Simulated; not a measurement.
**MgRh: what changed settings do**

All trials start from this input:

```yaml
crystal:
  lattice:
    - [3.0992, 0.0, 0.0]
    - [0.0, 3.0992, 0.0]
    - [0.0, 0.0, 3.0992]
  atoms:
    - { symbol: Mg, position: [0.0, 0.0, 0.0] }
    - { symbol: Rh, position: [0.5, 0.5, 0.5] }
basis:
  ecutwfc: 420
kpoints:
  mp_grid: { grid: [6, 6, 6] }
hamiltonian:
  xc: pbe
scf:
  occupations: { method: gaussian, width: 0.1 }
output:
  forces: true
  stress: true
  eigenvalues: true
```

Command:

```bash
dft run input.yaml --threads 1 --pin off --max-ram 1331MiB --backend cpu --events-out ev --progress --plain --runs-dir out
```

The run converges in 6 SCF iterations on 20 irreducible k-points: pressure 2.29 GPa, no gap.

The inputs are trials, many of them unsound on purpose. Their numbers show the effect of the settings and aren't properties of the material. Each trial's input is given as a difference from the reference's; energies are extrapolated to zero smearing where there is one, and pressure is positive in compression. Charged cells sit in a uniform background, and their pressures hang on that convention.

Trial 1 (volume scaled):

```diff
 crystal:
   lattice:
-    - [3.0992, 0.0, 0.0]
-    - [0.0, 3.0992, 0.0]
-    - [0.0, 0.0, 3.0992]
+    - [2.8972788019, 0.0, 0.0]
+    - [0.0, 2.8972788019, 0.0]
+    - [0.0, 0.0, 2.8972788019]
```

The run converges in 6 SCF iterations on 20 irreducible k-points: energy 320 meV per atom above the reference, pressure 42.06 GPa, no gap.

Trial 2:

```diff
 basis:
-  ecutwfc: 420
+  ecutwfc: 30
 kpoints:
-  mp_grid: { grid: [6, 6, 6] }
+  mp_grid: { grid: [7, 2, 4] }
 hamiltonian:
-  xc: pbe
+  xc: blyp
+  hubbard: { sites: [{ species: Rh, l: d, u_eff: 1.5 }] }
 scf:
-  occupations: { method: gaussian, width: 0.1 }
+  occupations: { method: gaussian }
+  max_iter: 8
+  convergence: { dr2_threshold: "1e-22 eV" }
+md:
+  timestep: 3.0
+  n_steps: 6
+  ensemble: nve
+  temperature: 100
+  initial_velocities: maxwell_boltzmann
+  seed: 91
```

The program refuses the input:

```text
Error: inconsistent input (basis.ecutwfc, kpoints): the smallest per-k basis holds n_pw = 7 plane waves (k-point 0, counted from 0 among those solved) but the deck needs at least 15 band(s) per channel, and no run solves more bands than the smallest per-k basis has plane waves …
```

Trial 3:

```diff
 hamiltonian:
-  xc: pbe
+  xc: revpbe
 scf:
-  occupations: { method: gaussian, width: 0.1 }
+  occupations: { method: tetrahedron, width: 0.05 }
+  max_iter: 300
```

The run converges in 6 SCF iterations on 20 irreducible k-points: pressure 5.02 GPa, no gap. It warns that the printed bands weren't solved further after the SCF; that the smearing width isn't read; that forces and stress under tetrahedra may miss the energy's slope.

Trial 4:

```diff
 basis:
-  ecutwfc: 420
+  ecutwfc: "13 Ha"
```

The run converges in 6 SCF iterations on 20 irreducible k-points: energy 4.41 meV per atom above the reference, pressure 2.33 GPa, no gap. It warns that the cutoff lies under the recommended one, 420 eV for these potentials.

Trial 5:

```diff
 scf:
-  occupations: { method: gaussian, width: 0.1 }
+  occupations: { method: tetrahedron_uncorrected }
+  n_extra_bands: 20
+  convergence: { dr2_threshold: "1e-8 eV" }
```

The run converges in 7 SCF iterations on 20 irreducible k-points: energy 94.0 meV per atom above the reference, pressure 3.67 GPa, no gap. It warns that the printed bands weren't solved further after the SCF; that the SCF threshold is loose for the stress.

Trial 6:

```diff
+total_charge: 2
 basis:
+  xc_grid: 3
 scf:
-  occupations: { method: gaussian, width: 0.1 }
+  occupations: { method: methfessel_paxton, width: 0.46 }
```

The run converges in 10 SCF iterations on 20 irreducible k-points: pressure 53.67 GPa (with the neutralising background of the charged cell), no gap.

Trial 7 (volume scaled):

```diff
 crystal:
   lattice:
-    - [3.0992, 0.0, 0.0]
-    - [0.0, 3.0992, 0.0]
-    - [0.0, 0.0, 3.0992]
+    - [3.2749922189, 0.0, 0.0]
+    - [0.0, 3.2749922189, 0.0]
+    - [0.0, 0.0, 3.2749922189]
 kpoints:
-  mp_grid: { grid: [6, 6, 6] }
+  mp_grid: { grid: [2, 2, 2] }
 output:
-  forces: true
-  stress: true
+  forces: false
+  stress: false
+md:
+  timestep: 3.0
+  n_steps: 4
+  ensemble: nvt_langevin
+  temperature: 300
+  initial_velocities: maxwell_boltzmann
+  seed: 10
```

The trajectory runs its 4 steps, with temperatures 150, 180, 211, 127, 141 K; at its end: largest force 0.221 eV/Å, no gap.

Trial 8:

```diff
 hamiltonian:
-  xc: pbe
+  xc: pw92
 scf:
-  occupations: { method: gaussian, width: 0.1 }
+  occupations: { method: methfessel_paxton, width: 0.14 }
+  mixing: { ndim: 12 }
+  initial_density: { chi_scale: 0, normalization: atom }
+  self_checks: high
+  max_iter: 69
```

The run converges in 7 SCF iterations on 20 irreducible k-points: pressure -6.76 GPa, no gap.

Trial 9:

```diff
 basis:
+  ecutrho_ratio: 4
 scf:
-  occupations: { method: gaussian, width: 0.1 }
+  occupations: { method: cold, width: 0.22 }
```

The run converges in 6 SCF iterations on 20 irreducible k-points: energy 1.01 meV per atom below the reference, pressure 2.07 GPa, no gap.

Trial 10:

```diff
 basis:
+  ecutrho_ratio: 8
```

The run converges in 6 SCF iterations on 20 irreducible k-points: energy 0.01 meV per atom above the reference, pressure 2.29 GPa, no gap.

Time and hardware: 10 of the runs behind this (inputs of 2 atoms) needed 1.2 to 5.2 s of wall time each (median 1.9 s), on one thread (processor not recorded). Among them: revPBE single point, 1.8 s; PBE single point (7 runs), 1.2 to 2.5 s each; PBE dynamics run, 5.2 s. This isn't a like-for-like benchmark. The program was a development build.
